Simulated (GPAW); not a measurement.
The system is TiNi.

```
Ni Ti
1.0
     2.98807    0.00000    0.00000
     0.00000    2.98807    0.00000
     0.00000    0.00000    2.98807
Ni Ti
1 1
Cartesian
  0.0000 0.0000 0.0000
  1.4940 1.4940 1.4940
```

The cell comes from a database or a generator and needn't be the stable form of this composition.

Base run:

```yaml
Program: GPAW 26.7.0
Functional: PBE
Potentials_or_basis: GPAW PAW data sets (gpaw-data 1.2.1)
Cutoff: 600 eV
Basis: pw
k_mesh: 9 × 9 × 9
Occupations: gaussian, width 0.024 eV
Spin: collinear spin, ferromagnetic start
Starting_moments: "[1.0, 1.0] μB"
```

Its results: band gap on the k mesh none (metal or under the smearing width); pressure 4.1 GPa; net moment 0.34 μB per cell.

The run is repeated on the same cell with these changes: occupations from gaussian, width 0.024 eV to gaussian, width 0.05 eV. What comes out?

Band gap on the k mesh none (metal or under the smearing width); pressure 3.9 GPa; net moment 0.00 μB per cell.

Caveats: the stock nickel data set gives pressures a few GPa off other programs.

Cost: of two timed runs behind this (PBE single point; inputs of 2 atoms), the shorter took 53 s of wall time and the longer 87 s, on one thread of Arm Neoverse V1. The hosts were shared with other jobs.
